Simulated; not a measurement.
Geometry optimisation: input, command and trajectory.

```yaml
crystal:
  lattice:
    - [2.0200954757, 1.1663026667, 6.6237753823]
    - [-2.0200954757, 1.1663026667, 6.6237753823]
    - [0.0, -2.3326053334, 6.6237753823]
  atoms:
    - { symbol: In, position: [0.5005253616, 0.5005253616, 0.5005253616] }
    - { symbol: Ga, position: [0.0002193313, 0.0002193313, 0.0002193313] }
    - { symbol: P, position: [0.1194909211, 0.1194909211, 0.1194909211] }
    - { symbol: P, position: [0.629763386, 0.629763386, 0.629763386] }
basis:
  ecutwfc: 420
kpoints:
  mp_grid: { grid: [12, 12, 12] }
hamiltonian:
  xc: pbe
scf:
  occupations: { method: gaussian, width: 0.02 }
output:
  forces: true
  stress: true
  eigenvalues: true
relax:
  adjacent_minimum: "off"
  f_tol: 0.008
  max_steps: 50
  cell: { stress_tol: 0.08, p_target: 1.0 }
```

```bash
dft run input.yaml --threads 1 --pin off --max-ram 2560MiB --backend cpu --events-out ev --progress --plain --runs-dir out
```

These are results of DFT PBE, scalar-relativistic, plane waves, PAW, not measurements.

Of 4 frames 3 are shown, positions in Å and forces in eV/Å; the SCF threshold varies from step to step. Steps run on the plane waves of an earlier cell, with a Pulay correction in the pressure. The basis is chosen afresh for the last frame, the zero of the energies, and at times for earlier ones too; energy and pressure step there, also at an unchanged geometry. The relaxation lowers the enthalpy F + PV at the target pressure, so the free energy itself can rise.

```xyz
4
Lattice="2.0201 1.1663 6.6238 -2.0201 1.1663 6.6238 0.0000 -2.3326 6.6238" Properties=species:S:1:pos:R:3:forces:R:3 pbc="T T T" step=1 free_energy_over_end_meV_per_atom=-0.58 pressure_GPa=0.67
In    0.0000    0.0000    9.9461    0.0000    0.0000    0.0143
Ga    0.0000    0.0000    0.0044    0.0000    0.0000   -0.0146
P     0.0000    0.0000    2.3744    0.0000    0.0000   -0.0076
P     0.0000    0.0000   12.5142    0.0000    0.0000    0.0079
4
Lattice="2.0168 1.1644 6.6147 -2.0168 1.1644 6.6147 0.0000 -2.3287 6.6147" Properties=species:S:1:pos:R:3:forces:R:3 pbc="T T T" step=2 free_energy_over_end_meV_per_atom=-0.05 pressure_GPa=0.99
In    0.0000    0.0000    9.9352    0.0000    0.0000   -0.0096
Ga    0.0000    0.0000    0.0024    0.0000    0.0000    0.0034
P     0.0000    0.0000    2.3705    0.0000    0.0000   -0.0094
P     0.0000    0.0000   12.4972    0.0000    0.0000    0.0156
4
Lattice="2.0164 1.1642 6.6156 -2.0164 1.1642 6.6156 0.0000 -2.3284 6.6156" Properties=species:S:1:pos:R:3:forces:R:3 pbc="T T T" step=4 free_energy_over_end_meV_per_atom=0.00 pressure_GPa=1.00
In    0.0000    0.0000    9.9361    0.0000    0.0000    0.0001
Ga    0.0000    0.0000    0.0026    0.0000    0.0000    0.0000
P     0.0000    0.0000    2.3698    0.0000    0.0000    0.0020
P     0.0000    0.0000   12.5000    0.0000    0.0000   -0.0021
```

It took 48 s on 1 thread of AMD EPYC 9R45 96-Core Processor (Zen 5) (shared host), peak memory 0.69 GiB.